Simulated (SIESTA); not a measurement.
The system is Ag2S (Ag2S alpha).

```
CELL_PARAMETERS angstrom
4.23100 0.00000 0.00000
0.00000 6.93000 0.00000
-2.93022 0.00000 7.75526
ATOMIC_POSITIONS crystal
Ag 0.85350 0.82130 0.06380
Ag 0.14650 0.32130 0.43620
Ag 0.14650 0.17870 0.93620
Ag 0.85350 0.67870 0.56380
Ag 0.45620 0.51690 0.19250
Ag 0.54380 0.01690 0.30750
Ag 0.54380 0.48310 0.80750
Ag 0.45620 0.98310 0.69250
S 0.23880 0.73800 0.36940
S 0.76120 0.23800 0.13060
S 0.76120 0.26200 0.63060
S 0.23880 0.76200 0.86940
```

Base run:

```yaml
Program: SIESTA 5.4.2
Functional: LDA
Potentials_or_basis: PseudoDojo 0.4 standard (LDA files)
Basis: DZP (energy shift 0.003 Ry; two zetas on semicore shells)
Grid_cutoff: 800 Ry
Energy_shift: 0.003 Ry
k_mesh: 7 × 4 × 4
Occupations: fermi-dirac, width 0.05 eV
Spin: no spin polarisation
```

Its results: band gap on the k mesh 0.60 eV, indirect (least direct gap 0.63 eV); pressure -5.9 GPa; largest force 0.167 eV/Å.

Task: The run is repeated on the same cell with these changes: functional from LDA to PBEsol; potentials or basis from PseudoDojo 0.4 standard (LDA files) to PseudoDojo 0.4 standard (PBEsol files). What comes out?

Result: Band gap on the k mesh 0.63 eV, indirect (least direct gap 0.66 eV); pressure -2.6 GPa; largest force 0.116 eV/Å.

Caveats: short orbitals over semicore shells can move pressures by several GPa; the basis of atomic orbitals isn't converged, which shifts pressures, moduli and gaps.

Wall times with 12 atoms in the input: LDA band structure, 2.8 min; PBEsol band structure, 3.1 min. They ran on one thread of Arm Neoverse V2. Launch command of the longer: `siesta Ag2S.fdf > Ag2S.out 2>&1`. Each time covers all that its run computed. The hosts were shared, so the times are rough.
